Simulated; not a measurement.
## Trial inputs on CaPd

All trials start from this input:

```yaml
crystal:
  lattice:
    - [3.50568548, 0.0, 0.0]
    - [0.0, 3.50568548, 0.0]
    - [0.0, 0.0, 3.50568548]
  atoms:
    - { symbol: Ca, position: [0.0, 0.0, 0.0] }
    - { symbol: Pd, position: [0.5, 0.5, 0.5] }
basis:
  ecutwfc: 420
kpoints:
  mp_grid: { grid: [4, 4, 4] }
hamiltonian:
  xc: pbe
scf:
  occupations: { method: gaussian, width: 0.1 }
output:
  forces: true
  stress: true
  eigenvalues: true
```

Command:

```bash
dft run input.yaml --threads 1 --pin off --max-ram 1331MiB --backend cpu --events-out ev --progress --plain --runs-dir out
```

The run converges in 7 SCF iterations on 10 irreducible k-points: pressure 3.31 GPa, no gap.

The inputs are trials, many of them unsound on purpose. Their numbers show the effect of the settings and aren't properties of the material. Each trial's input is given as a difference from the reference's; energies are extrapolated to zero smearing where there is one, and pressure is positive in compression.

Trial 1:

```diff
 hamiltonian:
+  dispersion: d3bjatm
 scf:
+  lower_state_search: standard
+  algorithm: density_mixing
+  max_iter: 100
```

The run converges in 7 SCF iterations on 10 irreducible k-points: pressure 0.46 GPa, no gap.

Trial 2:

```diff
-basis:
-  ecutwfc: 420
+basis: {}
 hamiltonian:
+  pseudopotentials: { kind: paw, source: dft }
 scf:
+  max_iter: 15
+  convergence: { dr2_threshold: "1e-17 eV" }
+magnetization:
+  spin_polarized: true
```

It warns that no starting moments were given. The run stops unconverged after 15 SCF iterations:

```text
Error: did not converge after 15 iterations: dr2 = 5.35e-13 (threshold 1.00e-17), under the density mixer `msr1`, which `scf.mixing.algorithm: auto` chose by the deck's other keys (type `scf.mixing.algorithm: msr1` to keep it); raise `scf.max_iter`, which need not help a stalled SCF …
```

Next try, with these keys changed back:

```diff
 scf:
-  max_iter: 15
-  convergence: { dr2_threshold: "1e-17 eV" }
+  max_iter: 82
```

The run converges in 12 SCF iterations on 10 irreducible k-points: at 600 eV, the cutoff that these potentials take when none is typed, pressure 3.30 GPa, no gap, cell moment 0.00 μB. It warns that no starting moments were given; that the state wasn't tested for a lower one.

Trial 3 (atoms moved):

```diff
 crystal:
   atoms:
-    - { symbol: Ca, position: [0.0, 0.0, 0.0] }
-    - { symbol: Pd, position: [0.5, 0.5, 0.5] }
+    - { symbol: Ca, position: [0.0013493338, -0.0126835429, -0.0083118432] }
+    - { symbol: Pd, position: [0.5020046631, 0.4997224527, 0.4985280073] }
 basis:
-  ecutwfc: 420
+  ecutwfc: 500
 kpoints:
-  mp_grid: { grid: [4, 4, 4] }
+  mp_grid: { grid: [1, 1, 1] }
 hamiltonian:
-  xc: pbe
+  xc: r2scan
 scf:
-  occupations: { method: gaussian, width: 0.1 }
+  occupations: { method: methfessel_paxton }
+  convergence: { dr2_threshold: "1e-5 eV" }
 output:
-  stress: true
+  stress: false
```

The run converges in 6 SCF iterations on 1 irreducible k-point: largest force 0.226 eV/Å, gap on the sampled k-points 5.29 eV (the reference is a metal, so it comes from the sampling or the changed settings). It warns that the SCF threshold is loose for the forces.

Time and hardware: 5 timed runs behind this (inputs of 2 atoms; 1 unconverged or failed) lasted 0.38 to 12 s of wall time each (median 11 s), on one thread (processor not recorded). Among them: PBE+D3(BJ)+ATM single point, 2.1 s; PBE single point (2 runs), 0.38 to 11 s each; r2SCAN single point, 12 s. Each time covers all that its run computed. The program was a development build.
